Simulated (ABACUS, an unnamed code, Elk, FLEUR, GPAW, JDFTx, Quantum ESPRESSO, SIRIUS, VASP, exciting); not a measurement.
**Sr: programs and potentials compared**

```
CELL_PARAMETERS angstrom
0.00000 3.04235 3.04235
3.04235 0.00000 3.04235
3.04235 3.04235 0.00000
ATOMIC_POSITIONS crystal
Sr 0.00000 0.00000 0.00000
```

Alike in all runs: task equation of state; functional PBE; k mesh 8 × 8 × 8; occupations fermi-dirac, width 0.05 eV; no spin polarisation; no spin-orbit coupling.

| program and potentials | plane-wave cutoff (eV) | notes | equilibrium volume (Å³/atom) | bulk modulus (GPa) |
| --- | --- | --- | --- | --- |
| GPAW, GPAW PAW data sets (gpaw-data 1.2.1) | 600 | - | 55.05 | 11.7 |
| unnamed code, unnamed-code PAW (earlier soft set) | 420 | - | 54.69 | 11.7 |
| Quantum ESPRESSO, SSSP 1.3 efficiency PBE | 748 | - | 54.74 | 11.7 |
| exciting, all-electron LAPW+lo, shipped species files, valence relativity iora* | - | - | 54.72 | 11.6 |
| JDFTx, PseudoDojo-SR-PBE-0.5-standard | 925 | - | 54.69 | 11.7 |
| unnamed code, all-electron LAPW, scalar-relativistic | - | - | 54.69 | 11.7 |
| ABACUS, PseudoDojo NC SR 0.4.1 PBE standard, plane waves | 925 | - | 54.69 | 11.7 |
| SIRIUS, PseudoDojo 0.4.1 PBE standard (scalar relativistic) | 937 | - | 54.69 | 11.7 |
| Elk, all-electron APW+lo, large basis | - | - | ? | ? |
| VASP, PBE PAW files Sr_sv, 520 eV | 520 | - | 54.76 | 11.7 |
| FLEUR, all-electron, FLAPW | - | - | 54.69 | 11.7 |

Q: Estimate from the other rows what the run with Elk, all-electron APW+lo, large basis gave.

A: Equilibrium volume 54.70 Å³/atom; bulk modulus 11.7 GPa. The other rows, which needn't bracket it: equilibrium volume 54.69 to 55.05; bulk modulus 11.6 to 11.7.

Timing: PBE equation of state in the unnamed code (2 runs), 5.2 to 20 s each on one thread. The hosts were shared, and the unnamed code was a development build. The version of Quantum ESPRESSO was 7.5.
